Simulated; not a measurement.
119Sn Mössbauer parameters in InCuSnS4

Cell: a Materials Project structure (computed, not necessarily an observed phase).

Space group Imma (No. 74); a = 7.4952, b = 7.4966, c = 10.5610 Å.

| site | Wyckoff | site symmetry | x | y | z |
| --- | --- | --- | --- | --- | --- |
| In | 4b | 2/m.. | 0.5000 | 0.0000 | 0.0000 |
| Cu | 4e | mm2 | 0.5000 | 0.7500 | 0.3784 |
| Sn | 4c | .2/m. | 0.7500 | 0.2500 | 0.2500 |
| S7 | 8h | m.. | 0.0000 | 0.0046 | 0.2484 |
| S9 | 8i | .m. | 0.2461 | 0.2500 | 0.4940 |

One atom of each set is listed; the run and its k-mesh use a cell of 14 atoms with edges of 7.48, 7.48, 7.48 Å.

Level of theory: DFT, r2SCAN, plane waves and PAW, scalar-relativistic, 500 eV cutoff, Γ-centred 5×5×5 k-points, Fermi–Dirac smearing 0.02 eV.

Isomer shifts (against SnO₂) follow from the electron density at the nucleus, δ = α(ρ − ρ₀), with α = 0.093 mm s⁻¹ a₀³ and ρ₀ = 183072.84 a₀⁻³ from a line fitted to 8 measured compounds at this level of theory (rms miss 0.14 mm/s). ΔE_Q = ½eQV_zz(1 + η²/3)^½ with Q = -0.132 b for the 23.9 keV state.

Question: Where do the absorption lines lie?

Answer: Sn (2 atoms a cell): δ = 1.33, |ΔE_Q| = 0.33 mm/s, a doublet too narrow to resolve, seen as one line at 1.33 mm/s.

Without spin–orbit coupling (the program notes it for Sn) the gradients can shift by some per cent, and by up to a factor of two, as the program warns. With these PAW files V_zz is typically within 2 to 3 % of all-electron values, but misses above 10 % occur on Sn.

Hardware: 1 thread of AMD EPYC 7R13 Processor (Zen 3) (x86_64; 4 cores open to the job, memory cap 2.5 GiB, no GPU), a shared host with a load of 0.9 a core. Wall time 2.5 min, CPU time 2.5 min, peak memory 1.9 GiB.
